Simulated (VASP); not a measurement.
ThB2Ru3: single point with PBEsol

ThB2Ru3:

```xyz
6
Lattice="5.6942 0.0000 0.0000 -2.8471 4.9313 0.0000 0.0000 0.0000 3.1623" Properties=species:S:1:pos:R:3 pbc="T T T"
Th    0.0000    0.0000    0.0000
B     0.0000    3.2875    0.0000
B     2.8471    1.6438    0.0000
Ru    2.8471    0.0000    1.5811
Ru    1.4235    2.4656    1.5811
Ru   -1.4235    2.4656    1.5811
```

| Item | Value |
| --- | --- |
| Program | VASP 6.6.1 |
| Task | single point |
| Functional | PBEsol |
| Potentials or basis | VASP PAW PBE potentials, release 64 (Th, B, Ru_pv) |
| Cutoff | 520 eV |
| k mesh | 4 × 4 × 6 |
| Occupations | gaussian, width 0.05 eV |
| Spin | no spin polarisation |

| Item | Value |
| --- | --- |
| Pressure | -21.7 GPa |
| Band gap on the k mesh | none (metal or under the smearing width) |

Stress tensor (GPa, compression positive):
```
-20.99   0.00   0.00
  0.00 -20.99   0.00
  0.00   0.00 -23.07
```

Levels at points of the mesh, in eV from the Fermi level:
| k point | band 27 | band 28 | band 29 | band 30 | band 31 | band 32 | band 33 | band 34 |
| --- | --- | --- | --- | --- | --- | --- | --- | --- |
| (0.00, 0.00, 0.00) | 0.02 | 0.02 | 0.19 | 0.19 | 0.25 | 0.34 | 1.67 | 1.77 |
| (0.50, 0.00, 0.00) | -0.91 | -0.79 | -0.77 | -0.44 | -0.13 | 0.07 | 1.99 | 2.12 |
| (0.00, 0.00, 0.50) | -1.03 | -1.03 | -1.01 | -0.47 | -0.47 | 0.70 | 1.01 | 1.01 |
| (0.50, 0.00, 0.50) | -1.24 | -0.31 | -0.26 | 0.38 | 0.72 | 0.94 | 1.00 | 1.73 |

Wall time 37 s on 1 thread of AMD EPYC 9R45 (Zen 5), with other jobs on the host, peak memory 0.2 GiB.

Caveat: so large a pressure means that the cell lies far from this level's equilibrium, or that cutoff or potentials fall short; the potentials were made for another functional, which shifts forces and pressure; spin-orbit coupling is left out, which moves the levels of the heavy elements.
